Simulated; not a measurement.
Crystal: TiAl.

```
Ti Al
1.0
     3.17906    0.00000    0.00000
     0.00000    3.17906    0.00000
     0.00000    0.00000    3.17906
Ti Al
1 1
Direct
  0.00000 0.00000 0.00000
  0.50000 0.50000 0.50000
```

The cell comes from a database or a generator and needn't be the stable form of this composition.

Base run:

- Program: an electronic-structure code
- Functional: PBEsol
- Potentials or basis: all-electron LAPW, scalar-relativistic
- Cutoff: 205 eV (chosen from the basis error)
- Basis error allowed: 0.001 eV/atom
- k mesh: 8 × 8 × 8
- Occupations: fermi-dirac, width 0.05 eV
- Spin: no spin polarisation

Its results: pressure -2.4 GPa.

**Question.** The run is repeated on the same cell with these changes: functional from PBEsol to r2SCAN. What comes out?

**Answer.** Pressure -0.7 GPa.

Timing: of two timed runs behind this (inputs of 2 atoms), the shorter took 6.4 s of wall time and the longer 9.1 s, on one thread of Arm Neoverse V2. The hosts were shared, so the times are rough. The program was a development build.
